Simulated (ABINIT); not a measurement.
## TiS3: band structure with LDA

TiS3:

```
Ti S
1.0
     4.94760    0.00000    0.00000
     0.00000    3.37870    0.00000
    -1.15954    0.00000    8.67071
Ti S
2 6
Direct
  0.71280 0.75000 0.84900
  0.28720 0.25000 0.15100
  0.11170 0.75000 0.32700
  0.88830 0.25000 0.67300
  0.23990 0.75000 0.94860
  0.76010 0.25000 0.05140
  0.53860 0.75000 0.32360
  0.46140 0.25000 0.67640
```

```
Program             : ABINIT 10.8.3 (patched build)
Task                : band structure
Functional          : LDA
Potentials or basis : JTH PAW LDA v2.0
Cutoff              : 544 eV
k mesh              : 6 × 8 × 3
Occupations         : fermi-dirac, width 0.05 eV
Spin                : no spin polarisation
Fine-grid cutoff    : 1088.46 eV
```

- Pressure: -5.3 GPa
- Largest force: 1.228 eV/Å
- Band gap on the k mesh: 0.20 eV, indirect (least direct gap 0.22 eV)
- Band gap along the path: 0.20 eV, indirect (least direct gap 0.22 eV)
- Valence electrons inside the program's atomic spheres: Ti 10.18; S 3.53, 3.59, 3.54

Forces in eV/Å, atoms in the order of the input:
```
Ti   0.192  0.000 -0.615
Ti  -0.192  0.000  0.615
S    1.159  0.000 -0.406
S   -1.159  0.000  0.406
S   -0.099  0.000  0.054
S    0.099  0.000 -0.054
S   -1.013  0.000 -0.275
S    1.013  0.000  0.275
```

Stress tensor (GPa, compression positive):
```
-8.37  0.00  0.48
 0.00 -3.97  0.00
 0.48  0.00 -3.42
```

Levels at the corners of the path, in eV from the valence-band top:
| point | band 28 | band 29 | band 30 | band 31 | band 32 | band 33 |
| --- | --- | --- | --- | --- | --- | --- |
| Γ | -0.38 | -0.06 | 0.00 | 0.31 | 0.60 | 2.16 |
| Y | -0.39 | -0.16 | -0.03 | 0.20 | 0.80 | 2.12 |
| H | -0.87 | -0.39 | -0.32 | 0.36 | 0.49 | 0.84 |
| C | -0.99 | -0.40 | -0.33 | 0.31 | 0.50 | 0.85 |
| E | -1.84 | -1.47 | -1.47 | 0.76 | 0.76 | 1.88 |
| M1 | -1.83 | -1.47 | -1.47 | 0.79 | 0.79 | 1.86 |
| A | -1.89 | -1.45 | -1.45 | 0.75 | 0.75 | 1.81 |
| X | -0.64 | -0.30 | -0.27 | 0.38 | 0.68 | 0.78 |
| H1 | -0.87 | -0.39 | -0.32 | 0.36 | 0.49 | 0.84 |

Wall time 27 min on 1 thread of Arm Neoverse V1 (shared host), peak memory 0.8 GiB.

Caveat: forces of over 1 eV/Å show positions far from the minimum, so gaps and moduli don't describe the material at rest. Expect the measured gap to be larger: semilocal functionals such as LDA lack the derivative discontinuity.
